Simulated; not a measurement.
A 7-atom cell of Nb2O5 (C2/m) from a materials database at its r2SCAN geometry, run in a plane-wave code at 2 levels of theory. Spin-unpolarised throughout; all numbers are computed.

The HSE06 input:
```yaml
crystal:
  lattice:
    - [6.4472967254, -1.9119269987, 0.0076663323]
    - [6.4472967254, 1.9119269987, 0.0076663323]
    - [-0.0535720722, 0.0, 3.9822564496]
  atoms:
    - { symbol: Nb, position: [0.853649329, 0.853649329, 0.9334856658] }
    - { symbol: Nb, position: [0.146350671, 0.146350671, 0.0665143342] }
    - { symbol: O, position: [0.8512226862, 0.8512226862, 0.4879360969] }
    - { symbol: O, position: [0.1487773138, 0.1487773138, 0.5120639031] }
    - { symbol: O, position: [0.0, 0.0, 0.0] }
    - { symbol: O, position: [0.6847881259, 0.6847881259, 0.0039929754] }
    - { symbol: O, position: [0.3152118741, 0.3152118741, 0.9960070246] }
kpoints:
  mp_grid: { grid: [4, 4, 4] }
  band_path:
    path:
      - [0.0, 0.0, 0.0]
      - [-0.2719883175, 0.2719883175, 0.0]
      - [-0.7280116825, -0.2719883175, 0.0]
      - [-0.5, -0.5, 0.0]
      - [-0.5, -0.5, 0.5]
      - [-0.7288846747, -0.2711153253, 0.5]
      - [-0.2711153253, 0.2711153253, 0.5]
      - [0.0, 0.0, 0.5]
      - [-0.5, 0.0, 0.5]
      - [0.0, 0.5, 0.5]
    npoints: 1
hamiltonian:
  xc: hse06
scf:
  occupations: { method: fixed }
  n_extra_bands: 5
output:
  forces: true
  stress: true
  eigenvalues: true
  write_density: true
  write_potential: true
  elf: true
  volumetric_format: npy
```

Main results, then, where recorded, the levels near the gap in eV from the Fermi energy (columns number the bands from 0), one row a point of the path (Γ, C, C₂, Y₂, M₂, D, D₂, A, L₂, L₂):
```
Crystal: 7 atoms, lattice volume = 98.178 Å³
Symmetry: 4 space group operations
Space group: C2/m (ITA 12)
```
```
Basis set: ecut = 420 eV, 1943 PW (Γ)
k-points: 24 of 64
SCF 1 stopped early in 4 iterations: F = -11948.002496 eV  dr2 = 1.76e-4
Exchange kernel: α = 0.2500, screened, ω = 0.2079 Å⁻¹, Wigner–Seitz truncation, v(0) = 1037.0842 eV·Å³, q-mesh 4×4×4
SCF 2 stopped early in 7 iterations: F = -11951.102659 eV  dr2 = 4.29e-6
hybrid outer 1: dexx = +4.138e-2 eV, tail = 6.88e-5 eV
SCF 3 converged in 8 iterations: F = -11951.102179 eV  dr2 = 1.51e-9
hybrid outer 2: dexx = +2.792e-6 eV, tail = 2.33e-8 eV, Δε = 2.52e-3 eV, ΔF = 1.07e-2 eV/Å
Free energy (F): -11951.102179 eV
Fermi energy:    5.260490 eV
--- Forces (eV/Å), atoms counted from 1 ---
  atom   1  Nb      0.07076      0.00000    -0.42459
  atom   2  Nb    -0.07076      0.00000      0.42459
  atom   3  O       0.02503      0.00000      0.56333
  atom   4  O     -0.02503      0.00000    -0.56333
  atom   5  O       0.00000      0.00000      0.00000
  atom   6  O       0.05299      0.00000      0.03404
  atom   7  O     -0.05299      0.00000    -0.03404
--- Stress (GPa, compression-positive) ---
       -2.745089       0.000000      -0.066593
        0.000000      -1.802628       0.000000
       -0.066592       0.000000      -4.208562
  P = ⅓ Tr σ = -2.9188 GPa (-29.188 kbar)
```
```tsv
band_23	band_24	band_25	band_26	band_27	band_28	band_29	band_30
-1.526	-1.246	-1.182	-0.973	-0.820	3.980	4.316	4.638
-1.762	-1.248	-1.137	-1.130	-0.987	4.237	4.411	5.479
-1.762	-1.248	-1.137	-1.130	-0.987	4.237	4.411	5.479
-1.395	-1.291	-1.245	-1.148	-0.917	3.721	4.319	4.606
-1.639	-1.623	-1.545	-1.119	-0.131	4.967	6.330	6.475
-2.437	-1.864	-0.435	-0.121	-0.053	4.497	5.989	6.499
-2.437	-1.864	-0.435	-0.121	-0.053	4.497	5.989	6.499
-2.097	-1.894	-1.432	-1.161	-0.198	5.189	6.314	6.648
-2.299	-1.613	-0.461	-0.161	0.000	4.431	6.054	6.526
-2.299	-1.613	-0.461	-0.161	0.000	4.431	6.054	6.526
```

HSE06 gives an indirect gap of 3.72 eV, from L₂ to Y₂; the least direct gap is 4.43 eV at L₂.

Problem. In the first input these blocks are replaced (the band path and keys that only write files left aside):
```yaml
hamiltonian:
  xc: pbe0
```
What comes out?

Solution.
```
Basis set: ecut = 420 eV, 1943 PW (Γ)
k-points: 24 of 64
SCF 1 stopped early in 4 iterations: F = -11947.999933 eV  dr2 = 1.75e-4
SCF 2 stopped early in 7 iterations: F = -11950.866492 eV  dr2 = 7.99e-6
hybrid outer 1: dexx = +5.524e-2 eV, tail = 8.72e-5 eV
SCF 3 converged in 9 iterations: F = -11950.866187 eV  dr2 = 7.29e-10
hybrid outer 2: dexx = +5.781e-6 eV, tail = 2.91e-8 eV, Δε = 2.66e-3 eV, ΔF = 1.23e-2 eV/Å
SCF 4 converged in 2 iterations: F = -11950.866188 eV  dr2 = 8.23e-10
hybrid outer 3: dexx = +2.324e-9 eV, tail = 1.72e-9 eV, Δε = 6.36e-5 eV, ΔF = 2.20e-4 eV/Å
Free energy (F): -11950.866188 eV
Fermi energy:    4.865291 eV
--- Forces (eV/Å), atoms counted from 1 ---
  atom   1  Nb      0.07205      0.00000    -0.43796
  atom   2  Nb    -0.07205      0.00000      0.43796
  atom   3  O       0.02326      0.00000      0.57008
  atom   4  O     -0.02326      0.00000    -0.57008
  atom   5  O       0.00000      0.00000      0.00000
  atom   6  O       0.05093      0.00000      0.03229
  atom   7  O     -0.05093      0.00000    -0.03229
--- Stress (GPa, compression-positive) ---
       -2.735176       0.000000      -0.077349
        0.000000      -1.771090       0.000000
       -0.077349       0.000000      -4.257748
  P = ⅓ Tr σ = -2.9213 GPa (-29.213 kbar)
```
```tsv
band_23	band_24	band_25	band_26	band_27	band_28	band_29	band_30
-1.527	-1.243	-1.177	-0.969	-0.808	4.741	5.078	5.404
-1.773	-1.248	-1.133	-1.128	-0.981	4.999	5.183	6.258
-1.773	-1.248	-1.133	-1.128	-0.981	4.999	5.183	6.258
-1.401	-1.287	-1.244	-1.141	-0.910	4.478	5.082	5.374
-1.641	-1.630	-1.550	-1.125	-0.131	5.741	7.120	7.261
-2.439	-1.864	-0.438	-0.122	-0.053	5.271	6.776	7.287
-2.439	-1.864	-0.438	-0.122	-0.053	5.271	6.776	7.287
-2.110	-1.901	-1.439	-1.161	-0.199	5.966	7.104	7.436
-2.316	-1.606	-0.464	-0.161	0.000	5.202	6.843	7.315
-2.316	-1.606	-0.464	-0.161	0.000	5.202	6.843	7.315
```
PBE0 gives an indirect gap of 4.48 eV, from L₂ to Y₂; the least direct gap is 5.20 eV at L₂. The mean pressure at these positions is -2.9 GPa, compression counted positive. (The program warns that its thresholds are loose for a hybrid's stress.)

Totals of different functionals can't be compared.

The runs are scalar-relativistic, without spin-orbit coupling.

The meshes of the hybrids are coarse, so their gaps aren't converged to the digits shown.

Wall times with 7 atoms in the input: PBE band structure, 9.3 s; PBE relaxation, 29 s; r2SCAN relaxation, 46 s; HSE06 single point, 96 s; PBE0 single point, 1.7 min. They ran on 4 threads of Arm Neoverse V1. Launch command: `dft run input.yaml --threads 4 --pin off --max-ram 6451MiB --backend cpu --events-out ev --progress --plain --runs-dir out`. This isn't a like-for-like benchmark. The hosts were shared, and the program was a development build.
